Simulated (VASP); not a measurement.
# BeSe (F-43m) in VASP: a series of runs, part 2 of 2

VASP 6.6.1. The steps go on from the part before.

## (3) Relaxation of cell and atoms, r2SCAN

This run uses another cell than the first one, of 16.29 Å³/atom, 0.947 times its volume.

Input file POSCAR:

```
BeSe
1.0
    0.0000000000      2.5350000000      2.5350000000
    2.5350000000      0.0000000000      2.5350000000
    2.5350000000      2.5350000000      0.0000000000
Be Se
1 1
Direct
    0.0000000000      0.0000000000      0.0000000000
    0.2500000000      0.2500000000      0.2500000000
```

Input file INCAR.step1:

```
ALGO = Normal
EDIFF = 1E-4
ENCUT = 600
GGA = PE
ISMEAR = 0
LASPH = True
LCHARG = False
LREAL = False
LWAVE = True
NELM = 100
PREC = Accurate
SIGMA = 0.02
```

Input file INCAR.step2:

```
ALGO = Normal
EDIFF = 1E-7
EDIFFG = -0.005
ENCUT = 600
IBRION = 2
ISIF = 3
ISMEAR = 0
ISTART = 1
LASPH = True
LCHARG = False
LMIXTAU = True
LREAL = False
LWAVE = False
METAGGA = R2SCAN
NELM = 100
NSW = 100
PREC = Accurate
SIGMA = 0.02
```

Input file KPOINTS:

```
k-points
0
Gamma
  8 8 8
```

Potentials or basis: VASP PAW PBE potentials, release 64 (Be, Se).

The run is started by

```bash
$ cat potpaw_PBE.64/Be/POTCAR potpaw_PBE.64/Se/POTCAR > POTCAR
$ cp INCAR.step1 INCAR
$ mpirun -np 1 vasp_std > vasp.out
$ cp INCAR.step2 INCAR
$ mpirun -np 1 vasp_std > vasp.out
```

Wall time 89 s (1 thread of Intel Xeon Platinum 8488C (Sapphire Rapids), shared host); peak memory 0.18 GiB.

The run converged. Its results:

| Property | Result |
| --- | --- |
| Free energy | -20.5291 eV |
| Relaxed volume | 17.25 Å³/atom |
| Relaxed cell | a = 3.654 Å, b = 3.654 Å, c = 3.654 Å, α = 60.00°, β = 60.00°, γ = 60.00° |
| Space group after relaxing (to 0.05 Å) | F-43m (No. 216) |
| Energy gained by relaxing | 14.6 meV/atom |
| Ionic steps | 3 |
| Pressure after relaxing | 0.0 GPa |
| Band gap on the k mesh | 3.13 eV, indirect (least direct gap 5.02 eV) |

Step by step:
| step | energy change (eV) | largest force (eV/Å) | pressure (GPa) | volume (Å³) |
| --- | --- | --- | --- | --- |
| 1 | 0.0000 | 0.0000 | 5.11 | 32.58 |
| 2 | -0.0267 | 0.0000 | -1.33 | 35.09 |
| 3 | -0.0292 | 0.0000 | 0.02 | 34.49 |

Final structure:
```yaml
crystal:
  lattice:
    - [0.00000, 2.58364, 2.58364]
    - [2.58364, 0.00000, 2.58364]
    - [2.58364, 2.58364, 0.00000]
  atoms:
    - { symbol: Be, position: [0.00000, 0.00000, 0.00000] }
    - { symbol: Se, position: [0.25000, 0.25000, 0.25000] }
```

Levels at points of the mesh, in eV from the valence-band top:
```csv
k point,band 1,band 2,band 3,band 4,band 5,band 6,band 7,band 8
"(0.00, 0.00, 0.00)",-14.24,0.00,0.00,0.00,5.02,5.59,5.59,5.59
"(0.50, 0.00, 0.00)",-12.86,-5.78,-1.08,-1.08,4.90,6.55,6.55,10.76
"(0.50, 0.50, 0.00)",-12.38,-5.17,-2.67,-2.67,3.13,4.68,12.65,12.65
```

Caveat: the PAW data sets were made with another functional, which shifts forces and pressure a little.

## (4) Single point, r2SCAN

Input file POSCAR:

```
BeSe
1.0
    0.0000000000      2.5810272996      2.5810272996
    2.5810272996      0.0000000000      2.5810272996
    2.5810272996      2.5810272996      0.0000000000
Be Se
1 1
Direct
    0.0000000000      0.0000000000      0.0000000000
    0.2500000000      0.2500000000      0.2500000000
```

Changes to INCAR.step1 since step 3:

```diff
@@ -2,5 +2,5 @@
 EDIFF = 1E-4
-ENCUT = 600
+ENCUT = 520
 GGA = PE
-ISMEAR = 0
+ISMEAR = -5
 LASPH = True
```

Input file INCAR.step2:

```
ALGO = Normal
EDIFF = 1E-6
ENCUT = 520
ISIF = 2
ISMEAR = 0
ISTART = 1
LASPH = True
LCHARG = False
LMIXTAU = True
LORBIT = 10
LREAL = False
LWAVE = False
METAGGA = R2SCAN
NELM = 100
PREC = Accurate
SIGMA = 0.02
```

KPOINTS is that of step 3.

Potentials or basis: VASP PAW PBE potentials, release 64 (Be, Se).

The run is started by

```bash
$ cat potpaw_PBE.64/Be/POTCAR potpaw_PBE.64/Se/POTCAR > POTCAR
$ cp INCAR.step1 INCAR
$ mpirun -np 1 vasp_std > vasp.out
$ cp INCAR.step2 INCAR
$ mpirun -np 1 vasp_std > vasp.out
```

OUTCAR:

```text
EDIFF = 1E-6
   ENCUT = 520
   ISIF = 2
   ISMEAR = 0
   ISTART = 1
   LASPH = True
   LORBIT = 10
   LREAL = False
   METAGGA = R2SCAN
   NELM = 100
   PREC = Accurate

 ion  position               nearest neighbor table
   1  0.000  0.000  0.000-   2 2.24   2 2.24   2 2.24   2 2.24
   2  0.250  0.250  0.250-   1 2.24   1 2.24   1 2.24   1 2.24

  LATTYP: Found a face centered cubic cell.
 ALAT       =     5.1620545992

  Lattice vectors:

[... 457 lines left out ...]
  -------------------------------------------------------------------------------------
  Total        0.0570669      0.0570669      0.0570669      0.0000000      0.0000000      0.0000000
  in kB        2.6588069      2.6588069      2.6588069      0.0000000      0.0000000      0.0000000
  external PRESSURE =       2.6588069 kB  Pullay stress =       0.0000000 kB

 VOLUME and BASIS-vectors are now :
 -----------------------------------------------------------------------------
  energy-cutoff  :      520.00
  volume of cell :       34.39
      direct lattice vectors                 reciprocal lattice vectors
     0.000000000  2.581027300  2.581027300    -0.193721314  0.193721314  0.193721314
     2.581027300  0.000000000  2.581027300     0.193721314 -0.193721314  0.193721314
     2.581027300  2.581027300  0.000000000     0.193721314  0.193721314 -0.193721314

 POSITION                                       TOTAL-FORCE (eV/Angst)
 -----------------------------------------------------------------------------------
      0.00000      0.00000      0.00000        -0.000000     -0.000000     -0.000000
      1.29051      1.29051      1.29051         0.000000      0.000000      0.000000
 -----------------------------------------------------------------------------------
    total drift:                                0.000000      0.000000      0.000000

  FREE ENERGIE OF THE ION-ELECTRON SYSTEM (eV)
  ---------------------------------------------------
  free  energy   TOTEN  =       -20.5286037474 eV

  energy  without entropy=      -20.5286037474  energy(sigma->0) =      -20.52860375

 total charge

# of ion       s       p       d       tot
------------------------------------------
    1        0.367   0.575   0.000   0.942
    2        1.420   2.580   0.031   4.031
--------------------------------------------------
tot          1.786   3.155   0.031   4.972
```

OUTCAR.step1:

```text
EDIFF = 1E-4
   ENCUT = 520
   GGA = PE
   ISMEAR = -5
   LASPH = True
[... 488 lines left out ...]
      0.00000      0.00000      0.00000         0.000000      0.000000      0.000000
      1.29051      1.29051      1.29051        -0.000000     -0.000000     -0.000000
 -----------------------------------------------------------------------------------
    total drift:                                0.000000      0.000000      0.000000

  FREE ENERGIE OF THE ION-ELECTRON SYSTEM (eV)
  ---------------------------------------------------
  free  energy   TOTEN  =        -8.8581276549 eV

  energy  without entropy=       -8.8581276549  energy(sigma->0) =       -8.85812765
```

OSZICAR.step1:

```text
N       E                     dE             d eps       ncg     rms          rms(c)
DAV:   1     0.220885221612E+02    0.22089E+02   -0.38624E+03   464   0.841E+02
DAV:   2    -0.832454823145E+01   -0.30413E+02   -0.30050E+02   712   0.119E+02
DAV:   3    -0.897065086229E+01   -0.64610E+00   -0.64610E+00   488   0.225E+01
DAV:   4    -0.897273137545E+01   -0.20805E-02   -0.20805E-02   736   0.145E+00
DAV:   5    -0.897273194035E+01   -0.56490E-06   -0.56490E-06   504   0.205E-02    0.334E+00
DAV:   6    -0.888849121849E+01    0.84241E-01   -0.57568E-02   536   0.154E+00    0.209E+00
DAV:   7    -0.885696957658E+01    0.31522E-01   -0.10218E-01   648   0.208E+00    0.245E-01
DAV:   8    -0.885792484779E+01   -0.95527E-03   -0.16240E-03   464   0.322E-01    0.524E-02
DAV:   9    -0.885811198415E+01   -0.18714E-03   -0.22405E-04   640   0.119E-01    0.291E-02
DAV:  10    -0.885812765485E+01   -0.15671E-04   -0.24918E-05   264   0.356E-02
   1 F= -.88581277E+01 E0= -.88581277E+01  d E =0.000000E+00
```

It took 28 s on 1 thread of Intel Xeon Platinum 8488C (Sapphire Rapids), shared host; peak memory 0.16 GiB.

What came out:

| Quantity | Value |
| --- | --- |
| Free energy | -20.5286 eV |
| Pressure | 0.3 GPa |
| Band gap on the k mesh | 3.12 eV, indirect (least direct gap 5.04 eV) |
| Valence electrons inside the program's atomic spheres | Be 0.94; Se 4.03 |

Caveat: the PAW data sets were made with another functional, which shifts forces and pressure a little. A k mesh can miss the band edges.
